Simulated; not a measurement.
Relaxed bulk LiNbO₃:

```xyz
10
Lattice="2.5976 1.4997 4.7275 -2.5976 1.4997 4.7275 0.0000 -2.9994 4.7275" Properties=species:S:1:pos:R:3 pbc="T T T"
Li    0.0000    0.0000    5.0594
Li    0.0000    0.0000    9.1230
Nb    0.0000    0.0000    2.0490
Nb    0.0000    0.0000   12.1334
O    -1.0282    1.6296    8.1957
O    -0.8972   -1.7052    8.1957
O     1.9253    0.0756    8.1957
O     1.0282   -1.6296    5.9867
O     0.8972    1.7052    5.9867
O    -1.9253   -0.0756    5.9867
```

Miller indices refer to the conventional cell of R-3 (No. 148), a = 5.195 Å, b = 5.195 Å, c = 14.182 Å, α = 90.00°, β = 90.00°, γ = 120.00°. The bulk's gap is 3.96 eV.

The (001) slab of 16 planes, 11.7 Å thick with 15 Å of vacuum as cut; outer planes O (top) and O (bottom).

These are results of DFT PBEsol, scalar-relativistic, plane waves, PAW, not measurements. Settings: cutoff 420 eV, Γ-centred mesh 6×6×1 on the computed 28-atom cell, Gaussian smearing of 0.05 eV; no spin polarisation. The cell repeats along c with a dipole correction in the vacuum.

The slab isn't stoichiometric (Li2Nb3O9), so its surface energy depends on the chemical potentials and isn't given. This cut of an insulator is polar or leaves open shells, so the slab is metallic here; real surfaces compensate by reconstruction or adsorbates.

Results for the relaxed slab:

```
Gap of the slab on the mesh : none (metal or semimetal)
Work function               : 8.75 eV
```

Relaxation lowers the energy by 0.104 J/m² a face; the largest move is 0.066 Å.

```
plane (bottom to top) atoms spacing to next, bulk (Å) relaxed (Å) change (%)
                    1     O3                      0.790        0.739        -6.5
                    2     Nb                      0.629        0.571        -9.3
                    3     Nb                      0.790        0.878       +11.1
                    4     O3                      0.927        0.886        -4.4
                    5     Li                      0.664        0.663        -0.1
                    6     Li                      0.927        0.951        +2.6
                    7     O3                      0.790        0.782        -1.0
                    8     Nb                      0.629        0.638        +1.4
                    9     Nb                      0.790        0.782        -1.0
                   10     O3                      0.927        0.951        +2.6
                   11     Li                      0.664        0.663        -0.2
                   12     Li                      0.927        0.886        -4.4
                   13     O3                      0.790        0.878       +11.1
                   14     Nb                      0.629        0.571        -9.3
                   15     Nb                      0.790        0.739        -6.5
                   16     O3
```

Spin polarisation was left out, and a magnetic state may lie lower.

The reference crystal is a form of LiNbO3, which isn't its usual structure.

Cost: 7 of the runs behind this took 1 s to 2 min of wall time each (median 15 s), on 1 to 4 threads of Intel Xeon Platinum 8259CL (Skylake/Cascade Lake) or Intel Xeon Platinum 8375C (Ice Lake), where recorded. For example: PBEsol cell relaxation (10 atoms), 17 s on 4 threads; PBEsol single point (2 runs, 10 to 28 atoms), 15 to 27 s each on 4 threads; PBEsol relaxation (28 atoms), 2 min on 4 threads. Launch command of the longest: `dft run input.yaml --threads 4 --pin off --max-ram 10240MiB --backend cpu --events-out ev --progress --plain --runs-dir out`. This isn't a like-for-like benchmark. Some hosts were shared, and the program was a development build.
